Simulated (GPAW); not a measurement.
Set up this calculation in GPAW 26.7.0, as an ASE script.

```yaml
Task: relaxation of cell and atoms
Functional: revPBE
Dispersion: D3(BJ)
Potentials_or_basis: the program's PAW data sets (release 1.2.1) made for this functional
Cutoff: 600 eV
Basis: pw
k_mesh: 7 × 7 × 7
Occupations: fermi-dirac, width 0.05 eV
Spin: no spin polarisation
Maxiter: 150
Optimizer: FIRE
Fmax: 0.01 eV/Å
Max_steps: 100
Convergence: density=1e-05 forces=0.0001
```

The structure of ScGa3 lies in ScGa3.xyz:

```xyz
4
Lattice="4.0950000000 0.0000000000 0.0000000000 0.0000000000 4.0950000000 0.0000000000 0.0000000000 0.0000000000 4.0950000000" Properties=species:S:1:pos:R:3 pbc="T T T"
Ga     2.0475000000      2.0475000000      0.0000000000
Ga     2.0475000000      0.0000000000      2.0475000000
Ga     0.0000000000      2.0475000000      2.0475000000
Sc     0.0000000000      0.0000000000      0.0000000000
```

These files were run (other wordings do the same):

run.py

```python
from ase.calculators.mixing import SumCalculator
from ase.filters import FrechetCellFilter
from ase.io import read, write
from ase.optimize import FIRE
from dftd3.ase import DFTD3
from gpaw import GPAW, PW

atoms = read('ScGa3.xyz')

calc = GPAW(mode=PW(600),
            xc='revPBE',
            kpts={'size': (7, 7, 7), 'gamma': True},
            occupations={'name': 'fermi-dirac', 'width': 0.05},
            nbands=22,
            convergence={'density': 1e-05, 'forces': 0.0001},
            maxiter=150,
            txt='gpaw.txt')
atoms.calc = SumCalculator([calc, DFTD3(method='revpbe', damping='d3bj')])
opt = FIRE(FrechetCellFilter(atoms), trajectory='relax.traj', logfile='-')
done = opt.run(fmax=0.01, steps=100)
calc.write('gs.gpw')
write('result.traj', atoms)
print('Converged:', done)
print('Cell:', atoms.cell.cellpar().round(4))
print('Volume:', round(atoms.get_volume(), 4))
print(atoms.get_scaled_positions().round(5))
```

Potentials or basis: the program's PAW data sets (release 1.2.1) made for this functional, pw.

The run is started by

```console
$ OMP_NUM_THREADS=1 python run.py
```

Results of the run:

```yaml
Relaxed_volume: 16.30 Å³/atom
Relaxed_cell: a = 4.025 Å, b = 4.025 Å, c = 4.025 Å, α = 90.00°, β = 90.00°, γ = 90.00°
Space_group_after_relaxing_to_0.05_Å: Pm-3m (No. 221)
Energy_gained_by_relaxing: 11.3 meV/atom
Ionic_steps: 15
Pressure_after_relaxing: 0.1 GPa
Band_gap_on_the_k_mesh: none (metal or under the smearing width)
Dispersion_energy_per_atom: -0.759 eV
```

Caveat: the real-space grid changes only in steps as the cell moves; pairwise dispersion overbinds metals, which lowers pressure and volume.

Run time: 3.3 min on 1 thread of Arm Neoverse V1, on a shared host, peak memory 0.32 GiB.
